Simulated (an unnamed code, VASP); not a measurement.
## One calculation of GaP, two programs

```
Ga P
1.0
     3.84172    0.00000    0.00000
    -1.92086    3.32703    0.00000
     0.00000    0.00000    6.33293
Ga P
2 2
Direct
  0.33333 0.66667 0.00005
  0.66667 0.33333 0.50005
  0.33333 0.66667 0.37395
  0.66667 0.33333 0.87395
```

Measurements of this composition are mostly on another form, of space group No. 216.

Alike in both runs: task single point; functional PBE; k mesh 8 × 8 × 4; occupations gaussian, width 0.015 eV; no spin polarisation.

|  | VASP | unnamed code |
| --- | --- | --- |
| version | VASP 6.6.1 | unnamed code |
| potentials or method | VASP PAW PBE potentials, release 64 (Ga_d, P) | unnamed-code PAW |
| plane-wave cutoff (eV) | 520 | 420 |
| valence electrons in the cell | 36 | 36 |

VASP gave:

| Quantity | Value |
| --- | --- |
| gap on the k mesh at the Fermi level (eV) | 1.37 |
| least direct gap on the mesh (eV) | 1.37 |
| pressure (GPa) | 2.6 |

Estimate the unnamed code's values.

gap on the k mesh at the Fermi level (eV): 1.37; least direct gap on the mesh (eV): 1.37; pressure (GPa): 2.5.

A k mesh can miss the band edges. Expect the measured gap to be larger: semilocal functionals such as PBE lack the derivative discontinuity.

Time and hardware:

|  | VASP | unnamed code |
| --- | --- | --- |
| wall time | not given | 5 s |
| run on | 1 core | 2 threads |
| processor | Intel Xeon 6975P-C (Granite Rapids) | Intel Xeon at 2.7 GHz |
| launch command | `mpirun -np 1 vasp_std > vasp.out` | `dft run input.yaml --threads 2 --pin off --max-ram 5632MiB --backend cpu --events-out ev --progress --plain --runs-dir out` |

Each time is that of a single run on a host shared with other jobs, which can slow it. A run may also have computed things that aren't shown. The unnamed code was a development build.
